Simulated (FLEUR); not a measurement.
# CuPd (Skaergaardite) (Pm-3m) in FLEUR: convergence with k mesh

Aim: find how far k mesh must go before the results for CuPd (Skaergaardite) settle, at PBEsol. This setting moves, with any that are tied to it; all else stays.

Program: FLEUR MaX-R8.1 (later development tree). These are calculated values, not measurements. Logs are shortened: lines on timing, memory, paths and dates and some standing lists are left out, and cuts for length are marked.

## Step 1: The crystal as given

The structure is cubic, space group Pm-3m (No. 221). Conventional cell: a = 2.988 Å, b = 2.988 Å, c = 2.988 Å, α = 90.00°, β = 90.00°, γ = 90.00°. Pd (site symmetry m-3m) has 8 Cu at 2.59 Å as nearest neighbours. Cu (site symmetry m-3m) has 8 Pd at 2.59 Å as nearest neighbours.

## Step 2: With k mesh 2 × 2 × 2

The input, inp.xml:

```xml
<?xml version="1.0" encoding="UTF-8" standalone="no"?>
<fleurInput fleurInputVersion="0.39">
   <comment>
      CuPd                                                                                                
   </comment>
   <calculationSetup>
      <cutoffs Kmax="4.76" Gmax="14.7" GmaxXC="14.7" numbands="0"/>
      <scfLoop itmax="60" minDistance="0.00001" maxIterBroyd="15" imix="Anderson" alpha="0.05" precondParam="0.0" spinf="2.0" sdNocoIR="T"/>
      <coreElectrons ctail="T" frcor="F" kcrel="0" coretail_lmax="0"/>
      <xcFunctional name="PBEs" relativisticCorrections="F"/>
      <magnetism jspins="1"/>
      <soc l_soc="F" theta="0.0" phi="0.0" spav="F"/>
      <expertModes spex="0" secvar="F"/>
      <geometryOptimization l_f="T" forcealpha="1.0" forcemix="BFGS" epsdisp="0.0005" epsforce="0.0002"/>
      <ldaU l_linMix="F" mixParam="0.05" spinf="1.0"/>
   </calculationSetup>
   <cell>
      <bzIntegration valenceElectrons="37.0" mode="hist" fermiSmearingEnergy="0.00183747">
         <kPointListSelection listName="default-1"/>
         <!-- k-points included here -->
         <xi:include xmlns:xi="http://www.w3.org/2001/XInclude" href="kpts.xml"> </xi:include>
      </bzIntegration>
      <!-- symmetry operations included here -->
      <xi:include xmlns:xi="http://www.w3.org/2001/XInclude" href="sym.xml"> </xi:include>
      <bulkLattice scale="1.0">
         <bravaisMatrix>
            <row-1>    5.6465016603047999     0.0000000000000000     0.0000000000000000</row-1>
            <row-2>    0.0000000000000000     5.6465016603047999     0.0000000000000000</row-2>
            <row-3>    0.0000000000000000     0.0000000000000000     5.6465016603047999</row-3>
         </bravaisMatrix>
      </bulkLattice>
   </cell>
   <atomSpecies>
      <species name="Palladium (Pd)" element="Pd" atomicNumber="46">
         <mtSphere radius="2.42" gridPoints="811" logIncrement="0.016"/>
         <atomicCutoffs lmax="10" lnonsphr="10"/>
         <electronConfig flipSpins="F">
            <coreConfig>(1s1/2) (2s1/2) (2p1/2) (2p3/2) (3s1/2) (3p1/2) (3p3/2) (3d3/2) (3d5/2)</coreConfig>
            <valenceConfig>(4s1/2) (4p1/2) (4p3/2) (5s1/2) (4d3/2) (4d5/2)</valenceConfig>
            <stateOccupation state="(5s1/2)" spinUp="0.500000" spinDown="0.500000"/>
            <stateOccupation state="(4d3/2)" spinUp="1.800000" spinDown="1.800000"/>
            <stateOccupation state="(4d5/2)" spinUp="2.700000" spinDown="2.700000"/>
         </electronConfig>
         <energyParameters s="5" p="5" d="4" f="4"/>
         <lo type="SCLO" l="0" n="4" eDeriv="0"/>
         <lo type="SCLO" l="1" n="4" eDeriv="0"/>
         <lo type="SCLO" l="1" n="4" eDeriv="1"/>
         <lo type="SCLO" l="2" n="4" eDeriv="2"/>
         <lo type="SCLO" l="3" n="4" eDeriv="2"/>
      </species>
      <species name="Copper (Cu)" element="Cu" atomicNumber="29">
         <mtSphere radius="2.06" gridPoints="687" logIncrement="0.018"/>
         <atomicCutoffs lmax="8" lnonsphr="8"/>
         <electronConfig flipSpins="F">
            <coreConfig>(1s1/2) (2s1/2) (2p1/2) (2p3/2)</coreConfig>
            <valenceConfig>(3s1/2) (3p1/2) (3p3/2) (4s1/2) (3d3/2) (3d5/2)</valenceConfig>
            <stateOccupation state="(4s1/2)" spinUp="0.500000" spinDown="0.500000"/>
         </electronConfig>
         <energyParameters s="4" p="4" d="3" f="4"/>
         <lo type="SCLO" l="0" n="3" eDeriv="0"/>
         <lo type="SCLO" l="1" n="3" eDeriv="0"/>
         <lo type="SCLO" l="1" n="3" eDeriv="1"/>
         <lo type="SCLO" l="2" n="3" eDeriv="2"/>
         <lo type="SCLO" l="3" n="4" eDeriv="2"/>
      </species>
   </atomSpecies>
   <atomGroups>
      <atomGroup species="Palladium (Pd)">
         <relPos label="                   1">1.000/2.000 1.000/2.000 1.000/2.000</relPos>
         <force calculate="T" relaxXYZ="TTT"/>
      </atomGroup>
      <atomGroup species="Copper (Cu)">
         <relPos label="                   2">.0000000000 .0000000000 .0000000000</relPos>
         <force calculate="T" relaxXYZ="TTT"/>
      </atomGroup>
   </atomGroups>
   <output dos="F" band="F" slice="F">
      <checks vchk="F" cdinf="F"/>
      <bandDOS minEnergy="-.5*Htr" maxEnergy="0.5*Htr" sigma="0.015" storeEVData="T"/>
      <vacuumDOS vacdos="F" integ="F" star="F" nstars="0" locx1="0.0" locy1="0.0" locx2="0.0" locy2="0.0" nstm="0" tworkf="0.0"/>
      <unfoldingBand unfoldBand="F" supercellX="1" supercellY="1" supercellZ="1"/>
      <plotting iplot="0" polar="F">
         <plot TwoD="T" vec1="  1.0  0.0  0.0" vec2="  0.0  1.0  0.0" vec3="  0.0  0.0  1.0" zero="  0.0  0.0  0.0" file="plot"/>
      </plotting>
      <chargeDensitySlicing numkpt="0" minEigenval="0.0" maxEigenval="0.0" nnne="0" pallst="F"/>
      <specialOutput eonly="F"/>
      <moessbauerParams electricFieldGradient="T" isomerShift="T" coreHyperfine="T" valenceHyperfine="T"/>
      <magneticCircularDichroism mcd="F" energyLo="-10.0" energyUp="0.0"/>
   </output>
  <!-- We include the file relax.xml here to enable relaxations (see documentation) -->
  <xi:include xmlns:xi="http://www.w3.org/2001/XInclude" href="relax.xml"> <xi:fallback/> </xi:include>
</fleurInput>
```

The input, crystal.txt:

```
CuPd
&input cartesian=F /
2.9880000000  0.0000000000  0.0000000000
0.0000000000  2.9880000000  0.0000000000
0.0000000000  0.0000000000  2.9880000000
1.8897261246
1.0 1.0 1.0

2
46 0.5000000000  0.5000000000  0.5000000000
29 0.0000000000  0.0000000000  0.0000000000

&kpt div1=2 div2=2 div3=2 gamma=T /
```

Potentials or basis: all-electron, FLAPW.

Launch:

```bash
$ inpgen -f crystal.txt -profile fastHighL
$ # inp.xml edited to the form shown
$ fleur_MPI
```

Wall time 20 s (1 thread of Arm Neoverse V2, shared host); peak memory 0.06 GiB.

What came out:

| Property | Result |
| --- | --- |
| Free energy | -182268.2533 eV |
| Band gap on the k mesh | none (metal or under the smearing width) |
| Valence electrons inside the program's atomic spheres | Pd 16.71; Cu 17.57 (radii Pd 2.42, Cu 2.06 bohr) |

## Step 3: With k mesh 4 × 4 × 4

inp.xml is that of step 2.

crystal.txt, as its differences from that of step 2:

```diff
@@ -12,2 +12,2 @@
 
-&kpt div1=2 div2=2 div3=2 gamma=T /
+&kpt div1=4 div2=4 div3=4 gamma=T /
```

Potentials or basis: all-electron, FLAPW.

Launch:

```bash
$ inpgen -f crystal.txt -profile fastHighL
$ # inp.xml edited to the form shown
$ fleur_MPI
```

Run time: 8.3 s. Hardware: 1 thread of Arm Neoverse V2, shared host; peak memory 0.06 GiB.

No converged result was reached.

## Step 4: With k mesh 5 × 5 × 5

inp.xml is that of step 3.

crystal.txt, as its differences from that of step 3:

```diff
@@ -12,2 +12,2 @@
 
-&kpt div1=4 div2=4 div3=4 gamma=T /
+&kpt div1=5 div2=5 div3=5 gamma=T /
```

Launch:

```bash
$ inpgen -f crystal.txt -profile fastHighL
$ # inp.xml edited to the form shown
$ fleur_MPI
```

Wall time 25 s (1 thread of Arm Neoverse V2, shared host); peak memory 0.07 GiB.

Results:

```
Free energy                                           : -182270.5589 eV
Band gap on the k mesh                                : none (metal or under the smearing width)
Valence electrons inside the program's atomic spheres : Pd 16.67; Cu 17.48 (radii Pd 2.42, Cu 2.06 bohr)
```

## Step 5: With k mesh 6 × 6 × 6

inp.xml is that of step 4.

crystal.txt, as its differences from that of step 4:

```diff
@@ -12,2 +12,2 @@
 
-&kpt div1=5 div2=5 div3=5 gamma=T /
+&kpt div1=6 div2=6 div3=6 gamma=T /
```

Launch:

```bash
$ inpgen -f crystal.txt -profile fastHighL
$ # inp.xml edited to the form shown
$ fleur_MPI
```

It took 42 s on 1 thread of Arm Neoverse V2, shared host; peak memory 0.07 GiB.

What came out:

```yaml
Free_energy: -182270.5663 eV
Band_gap_on_the_k_mesh: none (metal or under the smearing width)
Valence_electrons_inside_the_program's_atomic_spheres: Pd 16.68; Cu 17.49 (radii Pd 2.42, Cu 2.06 bohr)
```

## Step 6: With k mesh 8 × 8 × 8

inp.xml is that of step 5.

crystal.txt, as its differences from that of step 5:

```diff
@@ -12,2 +12,2 @@
 
-&kpt div1=6 div2=6 div3=6 gamma=T /
+&kpt div1=8 div2=8 div3=8 gamma=T /
```

Potentials or basis: all-electron, FLAPW.

Launch:

```bash
$ inpgen -f crystal.txt -profile fastHighL
$ # inp.xml edited to the form shown
$ fleur_MPI
```

Run time: 73 s. Hardware: 1 thread of Arm Neoverse V2, shared host; peak memory 0.07 GiB.

Results:

```
Free energy                                           : -182270.5702 eV
Band gap on the k mesh                                : none (metal or under the smearing width)
Valence electrons inside the program's atomic spheres : Pd 16.68; Cu 17.48 (radii Pd 2.42, Cu 2.06 bohr)
```

## Step 7: With k mesh 9 × 9 × 9

inp.xml is that of step 6.

crystal.txt, as its differences from that of step 6:

```diff
@@ -12,2 +12,2 @@
 
-&kpt div1=8 div2=8 div3=8 gamma=T /
+&kpt div1=9 div2=9 div3=9 gamma=T /
```

Launch:

```bash
$ inpgen -f crystal.txt -profile fastHighL
$ # inp.xml edited to the form shown
$ fleur_MPI
```

Run time: 67 s. Hardware: 1 thread of Arm Neoverse V2, shared host; peak memory 0.07 GiB.

What came out:

```yaml
Free_energy: -182270.5592 eV
Band_gap_on_the_k_mesh: none (metal or under the smearing width)
Valence_electrons_inside_the_program's_atomic_spheres: Pd 16.68; Cu 17.48 (radii Pd 2.42, Cu 2.06 bohr)
```

## Step 8: With k mesh 11 × 11 × 11

inp.xml is that of step 7.

crystal.txt, as its differences from that of step 7:

```diff
@@ -12,2 +12,2 @@
 
-&kpt div1=9 div2=9 div3=9 gamma=T /
+&kpt div1=11 div2=11 div3=11 gamma=T /
```

Launch:

```bash
$ inpgen -f crystal.txt -profile fastHighL
$ # inp.xml edited to the form shown
$ fleur_MPI
```

Run time: 1.7 min. Hardware: 1 thread of Arm Neoverse V2, shared host; peak memory 0.07 GiB.

Results:

```yaml
Free_energy: -182270.5647 eV
Band_gap_on_the_k_mesh: none (metal or under the smearing width)
Valence_electrons_inside_the_program's_atomic_spheres: Pd 16.68; Cu 17.49 (radii Pd 2.42, Cu 2.06 bohr)
```

## Step 9: With k mesh 14 × 14 × 14

inp.xml is that of step 8.

crystal.txt, as its differences from that of step 8:

```diff
@@ -12,2 +12,2 @@
 
-&kpt div1=11 div2=11 div3=11 gamma=T /
+&kpt div1=14 div2=14 div3=14 gamma=T /
```

Potentials or basis: all-electron, FLAPW.

Launch:

```bash
$ inpgen -f crystal.txt -profile fastHighL
$ # inp.xml edited to the form shown
$ fleur_MPI
```

Log:

```text
Welcome to FLEUR        (www.flapw.de)
      MaX-Release 8.1          (www.max-centre.eu)

 ========== k-point set info ==========
 Selected k-point list: default-1
 k-point list type: mesh
 14 x 14 x 14
 Number of k points: 120

 ------------Calculation Setup---------------------------
 Number of MPI-tasks      :            1
 Number of PE/node        :            1
 Number of OMP-threads    :            1
 Most efficient MPI parallelization for:
           1           2           3           4           5           6           8          10          12          15          20          24          30          40          60         120
 Additional eigenvalue parallelization possible
 Number of basis functions:          411
 Approximate size of matrices (H+S) per k-point:         0.003 GB
 --------------------------------------------------------
 Iteration:     1   Distance:      35.05312707 me/bohr^3
 Iteration:     2   Distance:      20.95948317 me/bohr^3
 Iteration:     3   Distance:       9.76903137 me/bohr^3
 Iteration:     4   Distance:       7.71026089 me/bohr^3
 Iteration:     5   Distance:       4.28119571 me/bohr^3
 Iteration:     6   Distance:       4.42838740 me/bohr^3
 Iteration:     7   Distance:       1.68430408 me/bohr^3
 Iteration:     8   Distance:       2.91307763 me/bohr^3
 Iteration:     9   Distance:       0.22522100 me/bohr^3
 Iteration:    10   Distance:       0.32586121 me/bohr^3
 Iteration:    11   Distance:       0.06503727 me/bohr^3
 Iteration:    12   Distance:       0.12620745 me/bohr^3
 Iteration:    13   Distance:       0.00873208 me/bohr^3
 Iteration:    14   Distance:       0.00462543 me/bohr^3
 Iteration:    15   Distance:       0.00079020 me/bohr^3
 Iteration:    16   Distance:       0.00048284 me/bohr^3
 Iteration:    17   Distance:       0.00022920 me/bohr^3
 Iteration:    18   Distance:       0.00004910 me/bohr^3
 Iteration:    19   Distance:       0.00000966 me/bohr^3

 ********************************************************************
 Run finished successfully
 Stop message:
   Structural relaxation: Done
 ********************************************************************
```

Wall time 3.2 min (1 thread of Arm Neoverse V2, shared host); peak memory 0.08 GiB.

What came out:

```
Free energy                                           : -182270.5668 eV
Band gap on the k mesh                                : none (metal or under the smearing width)
Valence electrons inside the program's atomic spheres : Pd 16.68; Cu 17.48 (radii Pd 2.42, Cu 2.06 bohr)
```

## Step 10: Result

```
      k mesh  energy less the tightest run, at zero smearing (meV/atom)  SCF cycles  CPU time (s)  peak memory (GiB)
   2 × 2 × 2                                                    1168.76          25            20               0.06
   4 × 4 × 4                                              not converged           -             -                  -
   5 × 5 × 5                                                       3.60          20            25               0.07
   6 × 6 × 6                                                      -1.95          21            42               0.07
   8 × 8 × 8                                                      -1.31          23            73               0.07
   9 × 9 × 9                                                       4.17          21            67               0.07
11 × 11 × 11                                                       1.02          21           100               0.07
14 × 14 × 14                                                       0.00          20           190               0.08
```

Not settled before the last step: the energy (to 1 meV/atom). Meshes of other sizes hit other points, so gaps and Fermi surfaces needn't settle smoothly. The tightest run that finished is the yardstick and may itself not be fully converged.
